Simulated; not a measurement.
ScBi:

```xyz
2
Lattice="0.0000 3.0121 3.0121 3.0121 0.0000 3.0121 3.0121 3.0121 0.0000" Properties=species:S:1:pos:R:3 pbc="T T T"
Bi    0.0000    0.0000    0.0000
Sc    3.0121    3.0121    3.0121
```

The cell comes from a database or a generator and needn't be the stable form of this composition.

```yaml
Program: an electronic-structure code
Task: single point
Functional: PBE
Potentials_or_basis: built-in PAW
Cutoff: "420 eV (not typed: the program's choice for these potentials)"
k_mesh: 8 × 8 × 8
Occupations: fermi-dirac, width 0.05 eV
Spin: no spin polarisation
```

On this cell: pressure 0.2 GPa; largest force zero by symmetry; band gap on the k mesh none (metal or under the smearing width).

The same run follows on a disturbed copy (atoms moved at random, drawn with an rms of 0.05 Å):

```
CELL_PARAMETERS angstrom
0.00000 3.01210 3.01210
3.01210 0.00000 3.01210
3.01210 3.01210 0.00000
ATOMIC_POSITIONS crystal
Bi 0.99053 0.00036 0.00916
Sc 0.50613 0.49497 0.49870
```

**Question.** What changes?

**Answer.** The energy (extrapolated to zero smearing) moves by +4.0 meV/atom; pressure 0.3 GPa; largest force 0.271 eV/Å; band gap on the k mesh none (metal or under the smearing width).

Forces in eV/Å, atoms in the order of the input:
```
Bi  -0.220  0.071  0.141
Sc   0.220 -0.071 -0.141
```

Stress tensor (GPa, compression positive):
```
 0.39  0.03  0.05
 0.03  0.24 -0.02
 0.05 -0.02  0.29
```

Caveats: spin-orbit coupling is left out, which moves the levels of the heavy elements.

Of two timed runs behind this (PBE single point; inputs of 2 atoms), the shorter needed 0.75 s of wall time and the longer 7.5 s, on 2 threads of Arm Neoverse V2. Launch command: `dft run input.yaml --threads 2 --pin off --max-ram 5120MiB --backend cpu --events-out ev --progress --plain --runs-dir out`. The hosts were shared, and the program was a development build.
